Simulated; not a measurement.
Input deck for the program, then the block of the output on the nuclei.

The cell is a Materials Project structure (computed, not necessarily an observed phase).

```yaml
crystal:
  lattice:
    - [3.70981177, -5.24857075, 0.0]
    - [3.70981177, 5.24857075, 0.0]
    - [0.0, 0.0, 7.45748889]
  atoms:
    - { symbol: "Y", position: [0.5, 0.5, 0.0] }
    - { symbol: "Y", position: [0.5, 0.5, 0.5] }
    - { symbol: "Y", position: [0.99985914, 0.46879844, 0.75] }
    - { symbol: "Y", position: [0.00014086, 0.53120156, 0.25] }
    - { symbol: "Y", position: [0.53120156, 0.00014086, 0.75] }
    - { symbol: "Y", position: [0.46879844, 0.99985914, 0.25] }
    - { symbol: Sb, position: [0.0, 0.0, 0.0] }
    - { symbol: Sb, position: [0.0, 0.0, 0.5] }
    - { symbol: O, position: [0.63738982, 0.36261018, 0.75] }
    - { symbol: O, position: [0.36261018, 0.63738982, 0.25] }
    - { symbol: O, position: [0.36997432, 0.63002568, 0.75] }
    - { symbol: O, position: [0.63002568, 0.36997432, 0.25] }
    - { symbol: O, position: [0.9319688, 0.0680312, 0.75] }
    - { symbol: O, position: [0.0680312, 0.9319688, 0.25] }
    - { symbol: O, position: [0.07173334, 0.32062691, 0.03000645] }
    - { symbol: O, position: [0.92826666, 0.67937309, 0.53000645] }
    - { symbol: O, position: [0.67937309, 0.92826666, 0.46999355] }
    - { symbol: O, position: [0.32062691, 0.07173334, 0.96999355] }
    - { symbol: O, position: [0.92826666, 0.67937309, 0.96999355] }
    - { symbol: O, position: [0.07173334, 0.32062691, 0.46999355] }
    - { symbol: O, position: [0.32062691, 0.07173334, 0.53000645] }
    - { symbol: O, position: [0.67937309, 0.92826666, 0.03000645] }
kpoints:
  mp_grid: { grid: [4, 4, 3] }
scf:
  occupations: { method: fermi_dirac, width: 0.02 }
hamiltonian:
  xc: r2scan
  pseudopotentials: { kind: paw }
output:
  forces: true
  stress: true
  populations: true
  efg:
    quadrupole_moments_barn: { Sb: -0.543, O: -0.02558 }
    contact_densities: true
```

```sh
dft run input.yaml --threads 1 --pin off --max-ram 2560MiB --backend cpu --events-out ev --progress --plain --runs-dir out
```

Of the output, the block on the nuclei alone is shown; the set-up, the SCF iterations, energies, forces and stress are cut. One atom of each set with nearly equal values is shown.

```
--- PAW observables at the nuclei: V_zz in 10²¹ V/m², potentials from the cell's mean, atoms counted from 1 ---
  atom   1  Y  V_zz =   -10.945237   η = 0.9538   by run symmetry: allowed
            electrostatic potential = -5716.051401 V   contact ρ = 443555.774256 e/Å³
  atom   3  Y  V_zz =    -8.326819   η = 0.7648   by run symmetry: allowed
            electrostatic potential = -5717.111389 V   contact ρ = 443559.386828 e/Å³
  atom   7  Sb V_zz =   +13.251720   η = 0.3209   by run symmetry: allowed   C_q = -173.9909 MHz
            electrostatic potential = -8409.351576 V   contact ρ = 1349085.150793 e/Å³
  atom   9  O  V_zz =    -2.895200   η = 0.6723   by run symmetry: allowed   C_q = +1.7907 MHz
            electrostatic potential = -627.671633 V   contact ρ = 2151.551830 e/Å³
  atom  11  O  V_zz =    +0.726168   η = 0.8465   by run symmetry: allowed   C_q = -0.4492 MHz
            electrostatic potential = -627.174551 V   contact ρ = 2151.585259 e/Å³
  atom  13  O  V_zz =    -7.012532   η = 0.9475   by run symmetry: allowed   C_q = +4.3374 MHz
            electrostatic potential = -625.950920 V   contact ρ = 2151.870994 e/Å³
  atom  15  O  V_zz =    +7.722815   η = 0.1753   by run symmetry: allowed   C_q = -4.7767 MHz
            electrostatic potential = -626.786478 V   contact ρ = 2151.896046 e/Å³
```

The run took 50 s of wall time (50 s of CPU time) and 1.4 GiB at its peak, on 1 thread of AMD EPYC 9R14 (Zen 4) (x86_64; 16 cores open to the job, memory cap 2.5 GiB, no GPU), a shared host with a load of 0.5 a core.

Without spin–orbit coupling (the program notes it for Sb and Y) the gradients can shift by some per cent, and by up to a factor of two, as the program warns. With these PAW files V_zz is typically within 2 to 3 % of all-electron values, but misses above 10 % occur on Sb.
